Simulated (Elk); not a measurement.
Files that Elk wrote for SnSe2, in atomic units. Method: DFT, PBE, all-electron APW+lo, Dirac cores, scalar-relativistic bands (Elk 11.2.3 with local patches).

```xyz
3
Lattice="3.8419 0.0000 0.0000 -1.9209 3.3272 0.0000 0.0000 0.0000 6.4859" Properties=species:S:1:pos:R:3 pbc="T T T"
Sn    0.0000    0.0000    0.0000
Se    1.9209    1.1091    4.9105
Se    0.0000    2.2181    1.5754
```

The cell is the one relaxed in the Materials Project (mp-665), not relaxed further here; entries there can be hypothetical.

Settings: a Γ-centred 7×7×4 k mesh, Fermi–Dirac smearing of 0.0272 eV, R·Kmax = 8 on the mean sphere radius, lmax = 10, no spin polarisation; no run of a second program bears this one out, and levels, gaps and moments can depend on Elk's basis and start.

EVALCORE.OUT

```
Species :    1 (Sn), atom :    1
 n =  1, l =  0, k =  1 :   -1065.263463    
 n =  2, l =  0, k =  1 :   -160.5063781    
 n =  2, l =  1, k =  1 :   -149.9029835    
 n =  2, l =  1, k =  2 :   -141.4265905    
 n =  3, l =  0, k =  1 :   -30.72138255    
 n =  3, l =  1, k =  1 :   -26.41482530    
 n =  3, l =  1, k =  2 :   -24.86688167    
 n =  3, l =  2, k =  2 :   -17.25824012    
 n =  3, l =  2, k =  3 :   -16.93870955    
 n =  4, l =  0, k =  1 :   -4.602307917    
Species :    2 (Se), atom :    1
 n =  1, l =  0, k =  1 :   -459.0257767    
 n =  2, l =  0, k =  1 :   -58.65808498    
 n =  2, l =  1, k =  1 :   -52.58192621    
 n =  2, l =  1, k =  2 :   -51.04722814    
 n =  3, l =  0, k =  1 :   -7.464337690    
 n =  3, l =  1, k =  1 :   -5.386693248    
 n =  3, l =  1, k =  2 :   -5.170911895    
Species :    2 (Se), atom :    2
 n =  1, l =  0, k =  1 :   -459.0257767    
 n =  2, l =  0, k =  1 :   -58.65808498    
 n =  2, l =  1, k =  1 :   -52.58192621    
 n =  2, l =  1, k =  2 :   -51.04722814    
 n =  3, l =  0, k =  1 :   -7.464337690    
 n =  3, l =  1, k =  1 :   -5.386693248    
 n =  3, l =  1, k =  2 :   -5.170911895
```

EFG.OUT

```
(electric field gradient tensor is in Cartesian coordinates)
Species :    1 (Sn), atom :    1
 EFG tensor :
  0.7000926978E-03  0.1779821664E-12 -0.1049831140E-12
  0.1779821664E-12  0.7000926983E-03  0.2921720773E-12
 -0.1049831140E-12  0.2921720773E-12 -0.1400185396E-02
 trace :   0.1279358564E-16
 eigenvalues :
 -0.1400185396E-02  0.7000926977E-03  0.7000926984E-03
Species :    2 (Se), atom :    1
 EFG tensor :
 -0.3971350549     -0.3609248339E-13 -0.1809736921E-13
 -0.3609248339E-13 -0.3971350549      0.4266976811E-12
 -0.1809736921E-13  0.4266976811E-12  0.7942701097    
 trace :   0.2109423747E-14
 eigenvalues :
 -0.3971350549     -0.3971350549      0.7942701097    
Species :    2 (Se), atom :    2
 EFG tensor :
 -0.3971350549     -0.3606861993E-13 -0.1806170372E-13
 -0.3606861993E-13 -0.3971350549      0.4267200346E-12
 -0.1806170372E-13  0.4267200346E-12  0.7942701097    
 trace :   0.2109423747E-14
 eigenvalues :
 -0.3971350549     -0.3971350549      0.7942701097
```

LINENGY.OUT

```
Species : 1 (Sn), atom : 1
 APW functions :
  l = 0, energy derivative = 0 :   0.1500000000    
  l = 1, energy derivative = 0 :   0.1500000000    
  l = 2, energy derivative = 0 :   0.1500000000    
  l = 3, energy derivative = 0 :   0.1500000000    
  l = 4, energy derivative = 0 :   0.1500000000    
  l = 5, energy derivative = 0 :   0.1500000000    
  l = 6, energy derivative = 0 :   0.1500000000    
  l = 7, energy derivative = 0 :   0.1500000000    
  l = 8, energy derivative = 0 :   0.1500000000    
  l = 9, energy derivative = 0 :   0.1500000000    
  l = 10, energy derivative = 0 :   0.1500000000    
 local-orbital functions :
  l.o. = 1, l = 0, energy derivative = 0 :   0.1500000000    
  l.o. = 1, l = 0, energy derivative = 1 :   0.1500000000    
  l.o. = 2, l = 1, energy derivative = 0 :   0.1500000000    
  l.o. = 2, l = 1, energy derivative = 1 :   0.1500000000    
  l.o. = 3, l = 2, energy derivative = 0 :   0.1500000000    
  l.o. = 3, l = 2, energy derivative = 1 :   0.1500000000    
  l.o. = 4, l = 1, energy derivative = 0 :   0.1500000000    
  l.o. = 4, l = 1, energy derivative = 0 :   -2.977237065    
  l.o. = 5, l = 2, energy derivative = 0 :   0.1500000000    
  l.o. = 5, l = 2, energy derivative = 0 :  -0.6294516651    
Species : 2 (Se), atom : 1
 APW functions :
  l = 0, energy derivative = 0 :   0.1500000000    
  l = 1, energy derivative = 0 :   0.1500000000    
  l = 2, energy derivative = 0 :   0.1500000000    
  l = 3, energy derivative = 0 :   0.1500000000    
  l = 4, energy derivative = 0 :   0.1500000000    
  l = 5, energy derivative = 0 :   0.1500000000    
  l = 6, energy derivative = 0 :   0.1500000000    
  l = 7, energy derivative = 0 :   0.1500000000    
  l = 8, energy derivative = 0 :   0.1500000000    
  l = 9, energy derivative = 0 :   0.1500000000    
  l = 10, energy derivative = 0 :   0.1500000000    
 local-orbital functions :
  l.o. = 1, l = 0, energy derivative = 0 :   0.1500000000    
  l.o. = 1, l = 0, energy derivative = 1 :   0.1500000000    
  l.o. = 2, l = 1, energy derivative = 0 :   0.1500000000    
  l.o. = 2, l = 1, energy derivative = 1 :   0.1500000000    
  l.o. = 3, l = 2, energy derivative = 0 :   0.1500000000    
  l.o. = 3, l = 2, energy derivative = 1 :   0.1500000000    
  l.o. = 4, l = 2, energy derivative = 0 :   0.1500000000    
  l.o. = 4, l = 2, energy derivative = 0 :   -1.572781597    
  l.o. = 5, l = 0, energy derivative = 0 :   0.1500000000    
  l.o. = 5, l = 0, energy derivative = 0 :  -0.8967563819E-01
  l.o. = 6, l = 2, energy derivative = 0 :   0.1500000000    
  l.o. = 6, l = 2, energy derivative = 1 :   0.1500000000    
  l.o. = 6, l = 2, energy derivative = 2 :   0.1500000000    
Species : 2 (Se), atom : 2
 APW functions :
  l = 0, energy derivative = 0 :   0.1500000000    
  l = 1, energy derivative = 0 :   0.1500000000    
  l = 2, energy derivative = 0 :   0.1500000000    
  l = 3, energy derivative = 0 :   0.1500000000    
  l = 4, energy derivative = 0 :   0.1500000000    
  l = 5, energy derivative = 0 :   0.1500000000    
  l = 6, energy derivative = 0 :   0.1500000000    
  l = 7, energy derivative = 0 :   0.1500000000    
  l = 8, energy derivative = 0 :   0.1500000000    
  l = 9, energy derivative = 0 :   0.1500000000    
  l = 10, energy derivative = 0 :   0.1500000000    
 local-orbital functions :
  l.o. = 1, l = 0, energy derivative = 0 :   0.1500000000    
  l.o. = 1, l = 0, energy derivative = 1 :   0.1500000000    
  l.o. = 2, l = 1, energy derivative = 0 :   0.1500000000    
  l.o. = 2, l = 1, energy derivative = 1 :   0.1500000000    
  l.o. = 3, l = 2, energy derivative = 0 :   0.1500000000    
  l.o. = 3, l = 2, energy derivative = 1 :   0.1500000000    
  l.o. = 4, l = 2, energy derivative = 0 :   0.1500000000    
  l.o. = 4, l = 2, energy derivative = 0 :   -1.572781597    
  l.o. = 5, l = 0, energy derivative = 0 :   0.1500000000    
  l.o. = 5, l = 0, energy derivative = 0 :  -0.8967563819E-01
  l.o. = 6, l = 2, energy derivative = 0 :   0.1500000000    
  l.o. = 6, l = 2, energy derivative = 1 :   0.1500000000    
  l.o. = 6, l = 2, energy derivative = 2 :   0.1500000000
```

Problem. The reference level, the valence-band top, lies at 0.14241 Ha. How far below it, in eV, is the 3d3/2 level of the first atom?

Solution. 473.50 eV.

Cost: the Elk run behind this (3 atoms in its input) took 3.8 min (wall time) on one thread of Arm Neoverse N1. Command: `OMP_NUM_THREADS=1 elk`. The host was shared, so the time is rough.
